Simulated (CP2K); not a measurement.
TiAu:

```
Au Ti
1.0
     3.25400    0.00000    0.00000
     0.00000    3.25400    0.00000
     0.00000    0.00000    3.25400
Au Ti
1 1
Direct
  0.00000 0.00000 0.00000
  0.50000 0.50000 0.50000
```

Measurements of this composition are mostly on another form, of space group No. 51.

```yaml
Program: CP2K 2026.2
Task: single point
Functional: PBEsol
Potentials_or_basis: POTENTIAL_UZH Au GTH-PBE-q11, Ti GTH-PBE-q12; TZVP-MOLOPT-PBE-GTH basis
Density_cutoff: 6803 eV
k_mesh: 8 × 8 × 8
Occupations: fermi-dirac, width 0.05 eV
Spin: no spin polarisation
```

On this cell: pressure -2.3 GPa; largest force zero by symmetry; band gap on the k mesh none (metal or under the smearing width).

The same run follows on a disturbed copy (atoms moved at random, drawn with an rms of 0.05 Å):

```
CELL_PARAMETERS angstrom
3.25400 0.00000 0.00000
0.00000 3.25400 0.00000
0.00000 0.00000 3.25400
ATOMIC_POSITIONS crystal
Au 0.00425 0.98622 0.00739
Ti 0.50773 0.50290 0.50176
```

Question: What does the disturbed cell give?

Answer: The energy (extrapolated to zero smearing) moves by +2.2 meV/atom; pressure -2.1 GPa; largest force 0.159 eV/Å; band gap on the k mesh none (metal or under the smearing width).

Forces in eV/Å, atoms in the order of the input:
```
Au   0.031  0.147 -0.051
Ti  -0.023 -0.139  0.056
```

Stress tensor (GPa, compression positive):
```
-2.10  0.03 -0.01
 0.03 -2.14 -0.06
-0.01 -0.06 -2.11
```

Caveats: the potentials were made for another functional, which shifts forces and pressure; the basis of atomic orbitals isn't converged, which shifts pressures, moduli and gaps.

Cost: of two timed runs behind this (PBEsol single point; inputs of 2 atoms), the shorter took 78 s of wall time and the longer 1.8 min, on one thread of Arm Neoverse V2. Launch command: `OMP_NUM_THREADS=1 cp2k.psmp -i tiau_scf.inp -o tiau_scf.out`. The hosts were shared with other jobs.
